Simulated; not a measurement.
# Na2Te (Fm-3m): notebook

Runs on Na2Te. Level: PBEsol. Tasks: single point.

Program: an electronic-structure code. These are calculated values, not measurements. Logs are shortened: lines on timing, memory, paths and dates and some standing lists are left out, and cuts for length are marked.

### Step 1. The structure

It takes space group Fm-3m (No. 225, cubic). Conventional cell: a = 7.314 Å, b = 7.314 Å, c = 7.314 Å, α = 90.00°, β = 90.00°, γ = 90.00°. Te (site symmetry m-3m) is surrounded by 8 Na at 3.17 Å. Na (site symmetry -43m) has 4 Te at 3.17 Å as nearest neighbours.

### Step 2. Single point, PBEsol, 30.65 Å³/atom (volume scaled by 0.94)

Input file input.yaml:

```yaml
crystal:
  lattice:
    - [0.0, 3.5823463996, 3.5823463996]
    - [3.5823463996, 0.0, 3.5823463996]
    - [3.5823463996, 3.5823463996, 0.0]
  atoms:
    - { symbol: Te, position: [0.0, 0.0, 0.0] }
    - { symbol: Na, position: [0.75, 0.75, 0.75] }
    - { symbol: Na, position: [0.25, 0.25, 0.25] }
kpoints:
  mp_grid: { grid: [6, 6, 6] }
scf:
  occupations: { method: fermi_dirac, width: 0.05 }
hamiltonian:
  xc: pbesol
  pseudopotentials: { kind: all_electron, lapw: { basis_error: 0.001 } }
output:
  forces: true
  stress: true
  eigenvalues: true
```

Potentials or basis: all-electron LAPW, scalar-relativistic.

Run with:

```
$ dft run input.yaml --threads 2 --pin off --max-ram 8192MiB --backend cpu --events-out ev --progress --plain --runs-dir out
```

Output:

```text
Warning: RAYON_NUM_THREADS=2 ignored (pool sized by the plan → 2); use --threads N
LAPW: plane waves up to 6.349 Å⁻¹, error target 1.0e-3 eV per atom; small_component_spin mean_spin; Na in spheres of 1.440 Å, 9 of its electrons in bands, Dirac shells []; Te in spheres of 1.663 Å, 24 of its electrons in bands, Dirac shells [] (how accurate: hamiltonian.pseudopotentials.lapw.basis_error, Limitations)
Engine: dft, aarch64-unknown-linux-gnu
Pseudopotentials: kind: all_electron
Pseudopotential: Te, LAPW, valence charge 24, lapw/all_electron/scalar/gaussian/Te, Koelling and Harmon's equation, gaussian nucleus
Pseudopotential: Na, LAPW, valence charge 9, lapw/all_electron/scalar/gaussian/Na, Koelling and Harmon's equation, gaussian nucleus
Functional definition: PBEsol
  exchange = pbesol_x
  correlation = pbesol_c
Crystal: 3 atoms, lattice volume = 91.946 Å³
Basis set: ecut = 153.60092737430432 eV, 411 PW (Γ), exchange–correlation at level 2
Bands: 26, of which v1, the nominal top of the filled ones, is band 21 counted from 1 (20 counted from 0)
Symmetry: 48 space group operations
Space group: Fm-3m (ITA 225), of the structure as read, at distance tolerance 4.5e-5 Å
k-points: 16 of 216
Non-local potential: Te, projectors of the file, none
Non-local potential: Na, projectors of the file, none
Initial density: superposition of atomic densities (chi_scale 0.1, normalization cell, long waves kept (reshape's long-wave potential 0.00 eV rms))
Initial wavefunctions: plane waves of lowest kinetic energy (no species holds an atomic orbital)
Functional: x = pbesol(κ = 0.804, μ = 0.12345679012345678), c = pbesol(β = 0.046)
iter 1 solved again at ethr=2.08e-3 eV; its pass at ethr=1.00e-1 eV (dr2=8.75e-1 eV) is discarded
SCF iter   1: F=—  HF=-193628.010340 eV  |F-HF|=—  |Δ(HF+E_count)|=         —  Δρ=1.71e-2  dr2=8.76e-1  ethr=2.08e-3  ⟨swp⟩=2.0  Hψ=2646  notcnv=0
preconditioner: auto → none  [insulator: Δε(μ)=2.620 eV  Ē_g=9.171 eV  σ=0.050 eV  W_gap=1.00  n_scr=14 (ndim 8)  ℏωp=11.0 eV  f_vac=0.071  D(μ)=0.00/eV (n_scr^D=0)  ε∞_Penn≈2.4]
iter 2 solved again at ethr=6.13e-5 eV; its pass at ethr=2.08e-3 eV (dr2=2.57e-2 eV) is discarded
SCF iter   2: F=—  HF=-193627.720289 eV  |F-HF|=—  |Δ(HF+E_count)|=   2.90e-1  Δρ=3.63e-3  dr2=2.57e-2  ethr=6.13e-5  ⟨swp⟩=2.0  Hψ=2130  notcnv=0
SCF iter   3: F=—  HF=-193627.714609 eV  |F-HF|=—  |Δ(HF+E_count)|=         —  Δρ=1.98e-3  dr2=9.92e-3  ethr=6.12e-5  ⟨swp⟩=2.0  Hψ=1250  notcnv=0
the basis was enlarged: its passes take 124.7 KiB over the memory plan, 2 of 2 planned eigensolver slots
SCF iter   4: F=—  HF=-193627.716359 eV  |F-HF|=—  |Δ(HF+E_count)|=   1.75e-3  Δρ=3.76e-4  dr2=2.15e-4  ethr=2.36e-5  ⟨swp⟩=2.0  Hψ=1194  notcnv=0
SCF iter   5: F=—  HF=-193627.716615 eV  |F-HF|=—  |Δ(HF+E_count)|=   2.56e-4  Δρ=5.13e-5  dr2=4.38e-6  ethr=5.13e-7  ⟨swp⟩=3.0  Hψ=1228  notcnv=0
SCF iter   6: F=—  HF=-193627.716624 eV  |F-HF|=—  |Δ(HF+E_count)|=   8.94e-6  Δρ=7.38e-6  dr2=7.62e-8  ethr=1.04e-8  ⟨swp⟩=3.0  Hψ=1243  notcnv=0
SCF iter   7: F=-193627.716624 eV  HF=-193627.716624 eV  |F-HF|=8.18e-9  |Δ(HF+E_count)|=   9.92e-8  Δρ=2.14e-6  dr2=6.68e-9  ethr=1.81e-10  ⟨swp⟩=3.0  Hψ=1232  notcnv=0
SCF 1 converged in 7 iterations: F = -193627.716624 eV  dr2 = 6.68e-9
SCF converged after 7 iterations
Free energy (F): -193627.716624 eV
Harris-Foulkes:  -193627.716624 eV  (|F-HF|=8.18e-9)
Internal energy: -193627.716624 eV  (E = F + TS)
E sigma→0 (E₀):  -193627.716624 eV
Fermi energy:    4.827567 eV
--- Per-component energies (eV) ---
  E_band       = -1645.135963
  E_kinetic    = 203982.908589
  E_xc         = -5473.756218
  E_electrostatic = -392136.868996  (all electrons and nuclei)
  E_smearing   = -0.000000  (= −TS)
  E_closure    = 0.000000  (closes the sum)
  E_atoms      = -193618.720142  (free atoms, spherical and without spin; not in F)
  Σ components = -193627.716624   (vs F -193627.716624, Δ=0.00e0)
  Basis errors (estimates in eV, not in F): energy 3.9e-4 per atom: plane waves 3.5e-4 (2.0e-4 summed), levels above the bands 1.3e-53, relativity 2.9e-9, radial functions 4.3e-5, core shells 8.1e-12; eigenvalues (radial functions only) 2.3e-6; not estimated: angular momenta, meshes, grids; target (lapw.basis_error) 1.0e-3; muffin-tin radii Na 1.440 Å, Te 1.663 Å
--- Forces (eV/Å), atoms counted from 1 ---
  atom   1  Te    -0.00000000     0.00000000    -0.00000000
  atom   2  Na    -0.00000000     0.00000000    -0.00000000
  atom   3  Na     0.00000000     0.00000000    -0.00000000
  max |Σ_I F_I| component: 5.78e-18 eV/Å
--- Stress (GPa, compression-positive) ---
        0.750874      -0.000000      -0.000000
       -0.000000       0.750874      -0.000000
       -0.000000      -0.000000       0.750874
  P = ⅓ Tr σ = 0.7509 GPa (7.509 kbar)
--- Band table (eV; the first three rows and the last of 16) ---
  k-point 0: bands = ["-153.2885", "-103.3911", "-103.3911", "-103.3911", "-46.9545", "-46.9509", "-30.8411", "-30.8411", "-30.8411", "-30.8338", "-30.8338", "-19.0558", "-19.0558", "-19.0558", "-19.0326", "-19.0326", "-19.0326", "-5.5838", "3.7100", "3.7100", "3.7100", "5.8181", "9.5141", "9.5141", "9.5141", "11.3455"]
  k-point 1: bands = ["-153.2885", "-103.3911", "-103.3911", "-103.3911", "-46.9543", "-46.9512", "-30.8411", "-30.8411", "-30.8410", "-30.8337", "-30.8337", "-19.0548", "-19.0543", "-19.0543", "-19.0347", "-19.0342", "-19.0342", "-5.5217", "2.9971", "3.6546", "3.6546", "6.5879", "9.3496", "9.6751", "9.6751", "10.8201"]
  k-point 2: bands = ["-153.2885", "-103.3911", "-103.3911", "-103.3911", "-46.9536", "-46.9518", "-30.8410", "-30.8410", "-30.8409", "-30.8337", "-30.8337", "-19.0519", "-19.0503", "-19.0503", "-19.0401", "-19.0386", "-19.0386", "-5.3906", "2.1160", "3.5520", "3.5520", "7.2273", "9.4066", "9.4066", "9.5827", "11.5196"]
  k-point 15: bands = ["-153.2885", "-103.3911", "-103.3911", "-103.3911", "-46.9530", "-46.9524", "-30.8409", "-30.8409", "-30.8409", "-30.8338", "-30.8337", "-19.0655", "-19.0620", "-19.0529", "-19.0371", "-19.0285", "-19.0273", "-5.2352", "2.1606", "2.7113", "2.9572", "7.3618", "8.7319", "10.1248", "10.5510", "12.3976"]
```

Run time: 2.9 s. Hardware: 2 threads of Arm Neoverse V1, shared host; peak memory 0.27 GiB.

Results:

- Free energy: -193627.7166 eV
- Pressure: 0.8 GPa
- Band gap on the k mesh: 2.11 eV, direct

Caveat: spin-orbit coupling is left out, which moves the levels of the heavy elements.

### Step 3. Single point, PBEsol, 31.30 Å³/atom (volume scaled by 0.96)

input.yaml, as its differences from that of step 2:

```diff
@@ -2,5 +2,5 @@
   lattice:
-    - [0.0, 3.5823463996, 3.5823463996]
-    - [3.5823463996, 0.0, 3.5823463996]
-    - [3.5823463996, 3.5823463996, 0.0]
+    - [0.0, 3.6075750223, 3.6075750223]
+    - [3.6075750223, 0.0, 3.6075750223]
+    - [3.6075750223, 3.6075750223, 0.0]
   atoms:
```

Potentials or basis: all-electron LAPW, scalar-relativistic.

Run with:

```
$ dft run input.yaml --threads 2 --pin off --max-ram 8192MiB --backend cpu --events-out ev --progress --plain --runs-dir out
```

Run time: 3 s. Hardware: 2 threads of Arm Neoverse V1, shared host; peak memory 0.27 GiB.

Results (log left out):

```yaml
Free_energy: -193627.7228 eV
Pressure: 0.3 GPa
Band_gap_on_the_k_mesh: 2.05 eV, direct
```

Caveat: spin-orbit coupling is left out, which moves the levels of the heavy elements.

### Step 4. Single point, PBEsol, 31.95 Å³/atom (volume scaled by 0.98)

input.yaml, as its differences from that of step 3:

```diff
@@ -2,5 +2,5 @@
   lattice:
-    - [0.0, 3.6075750223, 3.6075750223]
-    - [3.6075750223, 0.0, 3.6075750223]
-    - [3.6075750223, 3.6075750223, 0.0]
+    - [0.0, 3.6324556363, 3.6324556363]
+    - [3.6324556363, 0.0, 3.6324556363]
+    - [3.6324556363, 3.6324556363, 0.0]
   atoms:
```

Run with:

```
$ dft run input.yaml --threads 2 --pin off --max-ram 8192MiB --backend cpu --events-out ev --progress --plain --runs-dir out
```

Run time: 2.9 s. Hardware: 2 threads of Arm Neoverse V1, shared host; peak memory 0.27 GiB.

It converged, with:

| Quantity | Value |
| --- | --- |
| Free energy | -193627.7236 eV |
| Pressure | -0.1 GPa |
| Band gap on the k mesh | 2.00 eV, direct |

Caveat: spin-orbit coupling is left out, which moves the levels of the heavy elements.

### Step 5. Single point, PBEsol, 32.60 Å³/atom

input.yaml, as its differences from that of step 4:

```diff
@@ -2,5 +2,5 @@
   lattice:
-    - [0.0, 3.6324556363, 3.6324556363]
-    - [3.6324556363, 0.0, 3.6324556363]
-    - [3.6324556363, 3.6324556363, 0.0]
+    - [0.0, 3.657, 3.657]
+    - [3.657, 0.0, 3.657]
+    - [3.657, 3.657, 0.0]
   atoms:
```

Run with:

```
$ dft run input.yaml --threads 2 --pin off --max-ram 8192MiB --backend cpu --events-out ev --progress --plain --runs-dir out
```

Wall time 2.9 s (2 threads of Arm Neoverse V1, shared host); peak memory 0.26 GiB.

It converged, with:

```
Free energy            : -193627.7195 eV
Pressure               : -0.5 GPa
Band gap on the k mesh : 1.95 eV, direct
```

Caveat: spin-orbit coupling is left out, which moves the levels of the heavy elements.

### Step 6. Single point, PBEsol, 33.26 Å³/atom (volume scaled by 1.02)

input.yaml, as its differences from that of step 5:

```diff
@@ -2,5 +2,5 @@
   lattice:
-    - [0.0, 3.657, 3.657]
-    - [3.657, 0.0, 3.657]
-    - [3.657, 3.657, 0.0]
+    - [0.0, 3.6812192489, 3.6812192489]
+    - [3.6812192489, 0.0, 3.6812192489]
+    - [3.6812192489, 3.6812192489, 0.0]
   atoms:
```

Potentials or basis: all-electron LAPW, scalar-relativistic.

Run with:

```
$ dft run input.yaml --threads 2 --pin off --max-ram 8192MiB --backend cpu --events-out ev --progress --plain --runs-dir out
```

Run time: 2.9 s. Hardware: 2 threads of Arm Neoverse V1, shared host; peak memory 0.26 GiB.

The run converged. Its results:

```
Free energy            : -193627.7110 eV
Pressure               : -0.9 GPa
Band gap on the k mesh : 1.90 eV, direct
```

Caveat: spin-orbit coupling is left out, which moves the levels of the heavy elements.

### Step 7. Single point, PBEsol, 33.91 Å³/atom (volume scaled by 1.04)

input.yaml, as its differences from that of step 6:

```diff
@@ -2,5 +2,5 @@
   lattice:
-    - [0.0, 3.6812192489, 3.6812192489]
-    - [3.6812192489, 0.0, 3.6812192489]
-    - [3.6812192489, 3.6812192489, 0.0]
+    - [0.0, 3.7051239398, 3.7051239398]
+    - [3.7051239398, 0.0, 3.7051239398]
+    - [3.7051239398, 3.7051239398, 0.0]
   atoms:
```

Run with:

```
$ dft run input.yaml --threads 2 --pin off --max-ram 8192MiB --backend cpu --events-out ev --progress --plain --runs-dir out
```

It took 3 s on 2 threads of Arm Neoverse V1, shared host; peak memory 0.26 GiB.

Results (log left out):

| Quantity | Value |
| --- | --- |
| Free energy | -193627.6986 eV |
| Pressure | -1.2 GPa |
| Band gap on the k mesh | 1.85 eV, direct |

Caveat: spin-orbit coupling is left out, which moves the levels of the heavy elements.

### Step 8. Single point, PBEsol, 34.56 Å³/atom (volume scaled by 1.06)

input.yaml, as its differences from that of step 7:

```diff
@@ -2,5 +2,5 @@
   lattice:
-    - [0.0, 3.7051239398, 3.7051239398]
-    - [3.7051239398, 0.0, 3.7051239398]
-    - [3.7051239398, 3.7051239398, 0.0]
+    - [0.0, 3.7287240916, 3.7287240916]
+    - [3.7287240916, 0.0, 3.7287240916]
+    - [3.7287240916, 3.7287240916, 0.0]
   atoms:
```

Run with:

```
$ dft run input.yaml --threads 2 --pin off --max-ram 8192MiB --backend cpu --events-out ev --progress --plain --runs-dir out
```

Wall time 3.1 s (2 threads of Arm Neoverse V1, shared host); peak memory 0.26 GiB.

The run converged. Its results:

```yaml
Free_energy: -193627.6826 eV
Pressure: -1.4 GPa
Band_gap_on_the_k_mesh: 1.81 eV, direct
```

Caveat: spin-orbit coupling is left out, which moves the levels of the heavy elements.

### Step 9. For comparison

An earlier run on the cell as given: functional PBEsol; potentials or basis all-electron LAPW, scalar-relativistic; cutoff 145 eV (chosen from the basis error); basis error allowed 0.001 eV/atom; k mesh 6 × 6 × 6; occupations fermi-dirac, width 0.05 eV; no spin polarisation.

* Pressure: -0.5 GPa
* Band gap on the k mesh: 1.95 eV, direct
* Loewdin charges: Te -1.09; Na +0.58 e
